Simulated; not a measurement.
Runs of the program on SnO. The structure is tetragonal, space group P4/nmm (No. 129). Conventional cell: a = 3.814 Å, b = 3.814 Å, c = 4.887 Å, α = 90.00°, β = 90.00°, γ = 90.00°. Around Sn (site symmetry 4mm) lie 4 O at 2.23 Å. O (site symmetry -4m2) is surrounded by 4 Sn at 2.23 Å. The cell is a database's computed one.

```csv
level,gap on the mesh (eV),pressure (GPa),largest force (eV/Å)
LDA,0.46,-3.3,0.24
PBE,0.37,3.6,0.37
PBEsol,0.36,(a),0.07
r2SCAN,0.50,(b),(c)
```

Alike in all rows: task band structure; potentials or basis all-electron LAPW, scalar-relativistic; no spin polarisation; cell as given; k mesh 7 × 7 × 6; cutoff (eV) 318; smearing fermi-dirac 0.05 eV; basis error allowed 0.002 eV/atom.

**Question.** Estimate the missing entries.

**Answer.** (a) -0.6; (b) -0.4; (c) 0.13.

Caveats: spin-orbit coupling is left out, which moves the levels of the heavy elements; the mesh misses the band edges, which the band path finds closer together.

A k mesh can miss the band edges, and the runs leave out spin-orbit coupling on Sn.

Time and hardware: 4 timed runs behind this (inputs of 4 atoms) took 20 to 25 s of wall time each, on 2 threads of Intel Xeon Platinum 8488C (Sapphire Rapids). The hosts were shared, so the times are rough. The program was a development build.
